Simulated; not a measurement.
Notes on K$_{2}$SiF$_{6}$

```
K Si F
1.0
     0.00000    4.03782    4.03782
     4.03782    0.00000    4.03782
     4.03782    4.03782    0.00000
K Si F
2 1 6
Direct
  0.25000 0.25000 0.25000
  0.75000 0.75000 0.75000
  0.00000 0.00000 0.00000
  0.79330 0.20670 0.20670
  0.20670 0.79330 0.20670
  0.20670 0.79330 0.79330
  0.79330 0.20670 0.79330
  0.20670 0.20670 0.79330
  0.79330 0.79330 0.20670
```

Method: r2SCAN, no spin polarisation; PAW, plane waves to 500 eV, 6×6×6 Γ-centred mesh, fermi-dirac occupations (width 0.1 eV), atoms fixed.

Which atom feels the largest force, and which way?

The largest is on F8 (and as large on other atoms): 0.85 eV/Å, components (0.00, 0.00, 0.85). It makes 180° with the line to a nearest neighbour, Si3 at 1.67 Å, pointing away from it.

What is the character of the valence top and the conduction bottom?

Within 0.7 eV of the edges, the states project mainly on F p (100 %) below the gap and on K s (75 %) and F s (17 %) above it.

What does the stress say?

The pressure is 2.9 GPa (compression positive), so with the atoms held at these fractions the cell would first expand; the forces are large, so a full relaxation may end otherwise.

Is there a gap, and of what kind?

The gap is 8.54 eV, direct at the points sampled.

Is it stable against the elements?

-3.41 eV an atom against the elements' usual phases (free molecules for gases, crystals otherwise, with no correction for O₂ or N₂), so it is bound against them; other compounds may still compete. Relaxing would lower it.

Origin: a database entry at a rescaled volume.

Run time: the run behind this (9 atoms in its input) needed 64 s on one thread of Arm Neoverse V2. Command: `dft run input.yaml --threads 1 --pin off --max-ram 2560MiB --backend cpu --events-out ev --progress --plain --runs-dir out`. The host was shared, and the program was a development build.
